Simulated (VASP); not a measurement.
Runs of VASP 6.6.1 on TaSe2. Symmetry: P-3m1, No. 164, trigonal system. The conventional cell has a = 3.510 Å, b = 3.510 Å, c = 6.600 Å, α = 90.00°, β = 90.00°, γ = 120.00°. Ta (site symmetry -3m) has 6 Se at 2.60 Å as nearest neighbours. Around Se (site symmetry 3m) lie 3 Ta at 2.60 Å. The cell is a database's computed one.

```csv
task,potentials or basis,cell,cutoff (eV),smearing,gap on the mesh (eV),pressure (GPa),relaxed volume (Å³/atom),largest force (eV/Å)
relaxation of cell and atoms,"VASP PAW PBE potentials, release 64 (Ta_pv, Se)",relaxed,600,fermi-dirac 0.05 eV,none,0.0,24.20,0.01
relaxation of cell and atoms,"VASP PAW PBE potentials, release 64 (Ta_sv_GW, Se_GW)",relaxed,680,fermi-dirac 0.05 eV,none,0.0,(b),-
single point,"VASP PAW PBE potentials, release 64 (Ta_pv, Se)",as given,520,gaussian 0.029 eV,none,(a),-,0.34
relaxation of cell and atoms,"VASP PAW PBE potentials, release 64 (Ta_sv_GW, Se_GW)",relaxed,630,fermi-dirac 0.05 eV,none,0.0,23.95,-
```

Alike in all rows: level PBE; no spin polarisation; k mesh 9 × 9 × 4.

Task: Estimate the missing entries.

Result: (a) 1.4; (b) 24.03.

Caveats: this functional lacks dispersion, which binds the layers, so the pressure and a relaxed spacing across them are unreliable.

A k mesh can miss the band edges, and the runs leave out spin-orbit coupling on Se, Ta.

A gap of «none» marks a metal or a gap under the smearing width.

The runs don't all hold the same shells in valence.

Wall-clock times with 3 atoms in the input: PBE single point, 59 s; PBE cell relaxation (3 runs), 9.8 to 28 min each. They ran on one MPI rank of Intel Xeon Platinum 8259CL (Skylake/Cascade Lake). Launch command: `mpirun -np 1 vasp_std > vasp.out`. Each time covers all that its run computed. The hosts were shared, so the times are rough.
